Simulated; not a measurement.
Sensitivity of the gradients in Ca2Ti3O8 to the input

This input was run with an electronic-structure code:

```yaml
crystal:
  lattice:
    - [5.5768524349, -3.03997179, 0.0]
    - [5.5768524349, 3.03997179, 0.0]
    - [-1.7717488457, 0.0, 4.7415423723]
  atoms:
    - { symbol: Ca, position: [0.72547274, 0.72547274, 0.66211147] }
    - { symbol: Ca, position: [0.27452726, 0.27452726, 0.33788853] }
    - { symbol: Ti, position: [0.0, 0.0, 0.5] }
    - { symbol: Ti, position: [0.26574685, 0.73425315, 0.0] }
    - { symbol: Ti, position: [0.73425315, 0.26574685, 0.0] }
    - { symbol: O, position: [0.39617663, 0.39617663, 0.04771201] }
    - { symbol: O, position: [0.60382337, 0.60382337, 0.95228799] }
    - { symbol: O, position: [0.9006291, 0.9006291, 0.0946011] }
    - { symbol: O, position: [0.0993709, 0.0993709, 0.9053989] }
    - { symbol: O, position: [0.88358411, 0.32389056, 0.39326461] }
    - { symbol: O, position: [0.32389056, 0.88358411, 0.39326461] }
    - { symbol: O, position: [0.67610944, 0.11641589, 0.60673539] }
    - { symbol: O, position: [0.11641589, 0.67610944, 0.60673539] }
kpoints:
  mp_grid: { grid: [5, 5, 5] }
scf:
  occupations: { method: fermi_dirac, width: 0.02 }
hamiltonian:
  xc: revpbe
  pseudopotentials: { kind: paw }
  dispersion: d4
output:
  forces: true
  stress: true
  populations: true
  efg:
    quadrupole_moments_barn: { Ca: -0.0408, Ti: 0.247, O: -0.02558 }
    contact_densities: true
  write_density: true
  write_potential: true
  elf: true
  volumetric_format: npy
basis:
  ecutwfc: "700 eV"
```

It converged. Of its output the block on the nuclei alone is shown, without the SCF iterations, energies, forces and stress (one atom of each set):

```
--- PAW observables at the nuclei: V_zz in 10²¹ V/m², potentials from the cell's mean, atoms counted from 1 ---
  atom   1  Ca V_zz =    -2.621815   η = 0.0220   by run symmetry: allowed   C_q = +2.5865 MHz
            electrostatic potential = -2216.498630 V   contact ρ = 41275.837259 e/Å³
  atom   3  Ti V_zz =    -3.094228   η = 0.1625   by run symmetry: allowed   C_q = -18.4801 MHz
            electrostatic potential = -2526.169386 V   contact ρ = 56821.878446 e/Å³
  atom   4  Ti V_zz =    +4.092496   η = 0.7576   by run symmetry: allowed   C_q = +24.4422 MHz
            electrostatic potential = -2526.083236 V   contact ρ = 56820.917623 e/Å³
  atom   6  O  V_zz =    -1.645684   η = 0.3610   by run symmetry: allowed   C_q = +1.0179 MHz
            electrostatic potential = -623.509897 V   contact ρ = 2160.965943 e/Å³
  atom   8  O  V_zz =    +2.022943   η = 0.2693   by run symmetry: allowed   C_q = -1.2512 MHz
            electrostatic potential = -623.553960 V   contact ρ = 2160.350641 e/Å³
  atom  10  O  V_zz =    -1.730189   η = 0.2497   by run symmetry: allowed   C_q = +1.0702 MHz
            electrostatic potential = -623.802030 V   contact ρ = 2160.254082 e/Å³
```

(1) Can these gradients be trusted, and how do they compare with a run on standard settings?

## Answers

(1) Yes, as results of these settings. Against the standard input the change is `hamiltonian.dispersion`: not typed → d4; `hamiltonian.xc`: pbe → revpbe; `basis.ecutwfc`: not typed → 700 eV. A site carries the number of its first atom; V_zz in 10²¹ V/m².

```json
{"site": "Ca", "atom": "1", "V_zz standard": "-2.61", "η standard": "0.01", "V_zz here": "-2.62", "η here": "0.02"}
{"site": "Ti3", "atom": "3", "V_zz standard": "-3.07", "η standard": "0.16", "V_zz here": "-3.09", "η here": "0.16"}
{"site": "Ti4", "atom": "4", "V_zz standard": "4.08", "η standard": "0.77", "V_zz here": "4.09", "η here": "0.76"}
{"site": "O6", "atom": "6", "V_zz standard": "-1.52", "η standard": "0.39", "V_zz here": "-1.65", "η here": "0.36"}
{"site": "O8", "atom": "8", "V_zz standard": "2.05", "η standard": "0.31", "V_zz here": "2.02", "η here": "0.27"}
{"site": "O10", "atom": "10", "V_zz standard": "-1.70", "η standard": "0.24", "V_zz here": "-1.73", "η here": "0.25"}
```

The largest change of V_zz is on O6, from -1.52 to -1.65. In per cent, |V_zz| changes by +1 on Ca, 0 to +1 on Ti, -1 to +8 on O (all sites that start above 0.5). The dispersion term itself leaves the density as it is. SCF iterations: 9 and 9.

Timing: of two timed runs behind this (inputs of 13 atoms), the shorter took 19 s of wall time and the longer 41 s, on one thread of AMD EPYC 9R14 (Zen 4). Launch command: `dft run input.yaml --threads 1 --pin off --max-ram 2560MiB --backend cpu --events-out ev --progress --plain --runs-dir out`. The hosts were shared, so the times are rough. The program was a development build.
